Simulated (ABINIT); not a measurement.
# HgS (F-43m) in ABINIT: settings compared, part 3 of 3

ABINIT 10.8.3 (patched build). Earlier steps stand in the parts before.

## (4) Equation of state, LDA-VWN

The input, run.abi:

```
# Datasets: one volume each
ndtset 7
getwfk -1
scalecart1 3*0.9795861087
scalecart2 3*0.9864848297
scalecart3 3*0.9932883884
scalecart4 3*1.0000000000
scalecart5 3*1.0066227096
scalecart6 3*1.0131594038
scalecart7 3*1.0196128224

# Pseudopotentials
pp_dirpath "./"
pseudos "Hg.LDA_PW-JTH.xml, S.LDA_PW-JTH.xml"

# Structure
acell 3*1.0
rprim
     0.0000000000     5.5290551817     5.5290551817
     5.5290551817     0.0000000000     5.5290551817
     5.5290551817     5.5290551817     0.0000000000
ntypat 2
znucl 80 16
natom 2
typat 1 2
xred
     0.0000000000     0.0000000000     0.0000000000
     0.7500000000     0.7500000000     0.7500000000

# Plane-wave basis
ecut 544.227725 eV
pawecutdg 40.0

# k points
kptopt 1
ngkpt 8 8 8
nshiftk 1
shiftk 0.0 0.0 0.0

# Exchange and correlation
ixc -1007

# Bands and occupations
nband 13
occopt 3
tsmear 0.05 eV

# SCF cycle
nstep 100
tolvrs 1.0e-9

# Output
iomode 3
prtwf 1
prtden 0
prteig 0
prtebands 0
```

Potentials or basis: JTH PAW LDA v2.0.

Run with:

```bash
$ abinit run.abi > log 2>&1
```

run.abo:

```text
.Version 10.8.3 of ABINIT
 DATASET    1 : space group F-4 3 m (#216); Bravais cF (face-center cubic)
================================================================================
 Values of the parameters that define the memory need for DATASET  1.
     intxc =       0    ionmov =       0      iscf =      17    lmnmax =      18
     lnmax =       6     mgfft =      32  mpssoang =       3    mqgrid =    3001
     natom =       2  nloc_mem =       2    nspden =       1   nspinor =       1
    nsppol =       1      nsym =      24    n1xccc =       1    ntypat =       2
    occopt =       3   xclevel =       1
       mpw =        1374          nfft =       32768          nkpt =          29
 PAW method is used; the additional fine FFT grid is defined by:
   mgfftf=        45    nfftf =     91125
================================================================================
================================================================================
[... 71 lines left out ...]
 DATASET    7 : space group F-4 3 m (#216); Bravais cF (face-center cubic)
================================================================================
 Values of the parameters that define the memory need for DATASET  7.
     intxc =       0    ionmov =       0      iscf =      17    lmnmax =      18
     lnmax =       6     mgfft =      36  mpssoang =       3    mqgrid =    3001
     natom =       2  nloc_mem =       2    nspden =       1   nspinor =       1
    nsppol =       1      nsym =      24    n1xccc =       1    ntypat =       2
    occopt =       3   xclevel =       1
       mpw =        1543          nfft =       46656          nkpt =          29
 PAW method is used; the additional fine FFT grid is defined by:
   mgfftf=        48    nfftf =    110592
================================================================================
================================================================================

--------------------------------------------------------------------------------
------------- Echo of variables that govern the present computation ------------
--------------------------------------------------------------------------------
 -outvars: echo values of preprocessed input variables --------
            acell      1.0000000000E+00  1.0000000000E+00  1.0000000000E+00 Bohr
              amu      2.00590000E+02  3.20660000E+01
             ecut      2.00000000E+01 Hartree
           getwfk          -1
[... 1278 lines left out ...]

 getcut : COMMENT -
  Note that boxcut > 2.2 ; recall that boxcut=Gcut(box)/Gcut(sphere) = 2
  is sufficient for exact treatment of convolution.
  Such a large boxcut is a waste : you could raise ecut
  e.g. ecut=   25.154306 Hartrees makes boxcut=2

 Fine grid specifications (used for densities):

 getcut: wavevector=  0.0000  0.0000  0.0000  ngfft=  48  48  48
         ecut(hartree)=     40.000   => boxcut(ratio)=   2.11468
--------------------------------------------------------------------------------
[... 149 lines left out ...]
-Cartesian components of stress tensor (GPa)         [Pressure= -4.3289E+00 GPa]
- sigma(1 1)=  4.32893469E+00  sigma(3 2)=  0.00000000E+00
- sigma(2 2)=  4.32893469E+00  sigma(3 1)=  0.00000000E+00
- sigma(3 3)=  4.32893469E+00  sigma(2 1)=  0.00000000E+00

== END DATASET(S) ==============================================================
================================================================================

 -outvars: echo values of variables after computation  --------
            acell      1.0000000000E+00  1.0000000000E+00  1.0000000000E+00 Bohr
           etotal1    -5.2771920223E+01
           etotal2    -5.2772498508E+01
           etotal3    -5.2772723356E+01
           etotal4    -5.2772612943E+01
           etotal5    -5.2772219319E+01
           etotal6    -5.2771571659E+01
           etotal7    -5.2770703475E+01
            fcart1    -0.0000000000E+00 -0.0000000000E+00 -0.0000000000E+00
                      -0.0000000000E+00 -0.0000000000E+00 -0.0000000000E+00
            fcart2    -0.0000000000E+00 -0.0000000000E+00 -0.0000000000E+00
                      -0.0000000000E+00 -0.0000000000E+00 -0.0000000000E+00
            fcart3     3.8303890125E-31  3.8303890125E-31 -1.1491167037E-30
                      -3.8303890125E-31 -3.8303890125E-31  1.1491167037E-30
            fcart4    -0.0000000000E+00 -0.0000000000E+00 -0.0000000000E+00
                      -0.0000000000E+00 -0.0000000000E+00 -0.0000000000E+00
            fcart5    -0.0000000000E+00 -0.0000000000E+00 -0.0000000000E+00
                      -0.0000000000E+00 -0.0000000000E+00 -0.0000000000E+00
[... 38 lines left out ...]
                       0.0000000000E+00  0.0000000000E+00  0.0000000000E+00
           xangst1     0.0000000000E+00  0.0000000000E+00  0.0000000000E+00
                       4.2991830213E+00  4.2991830213E+00  4.2991830213E+00
           xangst2     0.0000000000E+00  0.0000000000E+00  0.0000000000E+00
                       4.3294599555E+00  4.3294599555E+00  4.3294599555E+00
           xangst3     0.0000000000E+00  0.0000000000E+00  0.0000000000E+00
                       4.3593192438E+00  4.3593192438E+00  4.3593192438E+00
           xangst4     0.0000000000E+00  0.0000000000E+00  0.0000000000E+00
                       4.3887749970E+00  4.3887749970E+00  4.3887749970E+00
           xangst5     0.0000000000E+00  0.0000000000E+00  0.0000000000E+00
                       4.4178405793E+00  4.4178405793E+00  4.4178405793E+00
           xangst6     0.0000000000E+00  0.0000000000E+00  0.0000000000E+00
                       4.4465286594E+00  4.4465286594E+00  4.4465286594E+00
           xangst7     0.0000000000E+00  0.0000000000E+00  0.0000000000E+00
                       4.4748512616E+00  4.4748512616E+00  4.4748512616E+00
             xred      0.0000000000E+00  0.0000000000E+00  0.0000000000E+00
                       7.5000000000E-01  7.5000000000E-01  7.5000000000E-01
 Calculation completed.
```

Wall time 2.8 min (1 thread of Arm Neoverse V1, shared host); peak memory 0.15 GiB.

Results:

```yaml
Equilibrium_volume: 24.62 Å³/atom
Bulk_modulus: 68 GPa
Pressure_derivative_of_the_bulk_modulus: "5.0 (rough: it moves with the points fitted)"
```

Energy against volume, from the lowest point:
| volume (Å³/atom) | energy (meV/atom) |
| --- | --- |
| 23.544 | 10.93 |
| 24.045 | 3.06 |
| 24.546 | 0.00 |
| 25.047 | 1.50 |
| 25.548 | 6.86 |
| 26.049 | 15.67 |
| 26.550 | 27.48 |

Caveat: pressures at fixed basis lie under the slope of the energies. Zero-point motion and thermal expansion aren't in these numbers.

## (5) Band structure, LDA

The input, run.abi:

```
ndtset 2

pp_dirpath "./"
pseudos "Hg.LDA_PW-JTH.xml, S.LDA_PW-JTH.xml"

acell 7.8192648251 7.8192648251 7.8192648251
rprim
     0.0000000000     0.7071067812     0.7071067812
     0.7071067812     0.0000000000     0.7071067812
     0.7071067812     0.7071067812     0.0000000000
ntypat 2
znucl 80 16
natom 2
typat 1 2
xcart
     0.0000000000     0.0000000000     0.0000000000
     4.3887750000     4.3887750000     4.3887750000 Angstrom

ecut 20.0
pawecutdg 40.0

ixc 7

occopt 3
tsmear 0.05 eV

nstep 100

iomode 3
prtwf 0
prteig 0
prtebands 0
prtden1 1

kptopt1 1
ngkpt1 8 8 8
nshiftk1 1
shiftk1 0.0 0.0 0.0
nband1 13
tolvrs1 1.0e-9

iscf2 -2
getden2 1
nband2 17
nbdbuf2 2
tolwfr2 1.0e-12
kptopt2 -9
ndivsm2 8
prteig2 1
kptbounds2
     0.0000000000     0.0000000000     0.0000000000
     0.5000000000     0.0000000000     0.5000000000
     0.5000000000     0.2500000000     0.7500000000
     0.3750000000     0.3750000000     0.7500000000
     0.0000000000     0.0000000000     0.0000000000
     0.5000000000     0.5000000000     0.5000000000
     0.6250000000     0.2500000000     0.6250000000
     0.5000000000     0.2500000000     0.7500000000
     0.5000000000     0.5000000000     0.5000000000
     0.3750000000     0.3750000000     0.7500000000
```

Run with:

```bash
$ abinit run.abi > log 2>&1
```

Run time: 2.2 min. Hardware: 1 thread of Arm Neoverse V1, shared host; peak memory 0.15 GiB.

Results (log left out):

```
Free energy                                           : -1435.8957 eV
Pressure                                              : -1.2 GPa
Band gap on the k mesh                                : none (metal or under the smearing width)
Valence electrons inside the program's atomic spheres : Hg 9.98; S 3.52
```

Levels at the corners of the path, in eV from the Fermi level:
```csv
point,band 7,band 8,band 9,band 10,band 11,band 12
Γ,-0.73,-0.06,-0.06,-0.06,5.79,5.79
X,-5.01,-2.43,-2.43,3.03,3.13,8.19
W,-5.31,-2.95,-2.44,3.66,5.06,6.49
K,-5.26,-3.01,-1.98,3.13,4.47,7.81
Γ,-0.73,-0.06,-0.06,-0.06,5.79,5.79
L,-5.69,-1.05,-1.05,1.35,6.53,6.53
U,-5.26,-3.01,-1.98,3.13,4.47,7.81
W,-5.31,-2.95,-2.44,3.66,5.06,6.49
L,-5.69,-1.05,-1.05,1.35,6.53,6.53
K,-5.26,-3.01,-1.98,3.13,4.47,7.81
```

Caveat: spin-orbit coupling is left out, which moves the levels of the heavy elements.

## (6) Overview

```csv
task,level,potentials or basis,cutoff (eV),fine-grid cutoff,gap on the mesh (eV),pressure (GPa),V0 of scaled cells (Å³/atom),B0 (GPa)
band structure,PBE,PseudoDojo NC SR PBE v0.4.1 standard,898,-,none,4.2,-,-
equation of state,revPBE+D3(BJ),JTH PAW PBE v2.0,544,1088.46 eV,-,-,25.69,57
equation of state,LDA-VWN,JTH PAW LDA v2.0,544,1088.46 eV,-,-,24.62,68
band structure,LDA,JTH PAW LDA v2.0,544,1088.46 eV,none,-1.2,-,-
```

Alike in all rows: no spin polarisation; cell as given; k mesh 8 × 8 × 8; smearing fermi-dirac 0.05 eV.

Caveats: spin-orbit coupling is left out, which moves the levels of the heavy elements (some runs); pressures at fixed basis lie under the slope of the energies (some runs); the PAW data sets were made with another functional, which shifts forces and pressure a little (some runs).

Total energies depend on the potentials used, so only differences within one code and one set of settings carry meaning.
